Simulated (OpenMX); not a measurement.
Crystal: BiO.

```
CELL_PARAMETERS angstrom
1.99990 1.15464 3.12233
-1.99990 1.15464 3.12233
0.00000 -2.30928 3.12233
ATOMIC_POSITIONS crystal
Bi 0.00727 0.00727 0.00727
O 0.26773 0.26773 0.26773
```

The cell comes from a database or a generator and needn't be the stable form of this composition.

Base run:

| Item | Value |
| --- | --- |
| Program | OpenMX 3.8.5 |
| Functional | PBE |
| Dispersion | D3(BJ) |
| Potentials or basis | OpenMX 2013 PBE set, Bi8.0-s3p2d2f1, O6.0-s2p2d1, grid cutoff 500 Ry |
| k mesh | 7 × 7 × 7 |
| Occupations | fermi-dirac, width 0.05 eV |
| Spin | no spin polarisation |

Its results: band gap on the k mesh none (metal or under the smearing width); pressure 1.2 GPa; largest force 0.032 eV/Å.

Task: The run is repeated on the same cell with these changes: dispersion from D3(BJ) to D3. What comes out?

Result: Band gap on the k mesh none (metal or under the smearing width); pressure 2.2 GPa; largest force 0.031 eV/Å.

Caveats: spin-orbit coupling is left out, which moves the levels of the heavy elements; the basis of atomic orbitals isn't converged, which shifts pressures, moduli and gaps; an odd number of electrons without spin polarisation forces a metal; a magnetic or distorted state may lie lower; pairwise dispersion overbinds metals, which lowers pressure and volume.

Wall time of the runs with 2 atoms in the input: PBE+D3 single point, 79 s; PBE+D3(BJ) single point, 80 s. They ran on one thread of AMD EPYC 9R45 (Zen 5). The times give a sense of scale, and aren't a controlled comparison. The hosts were shared with other jobs.
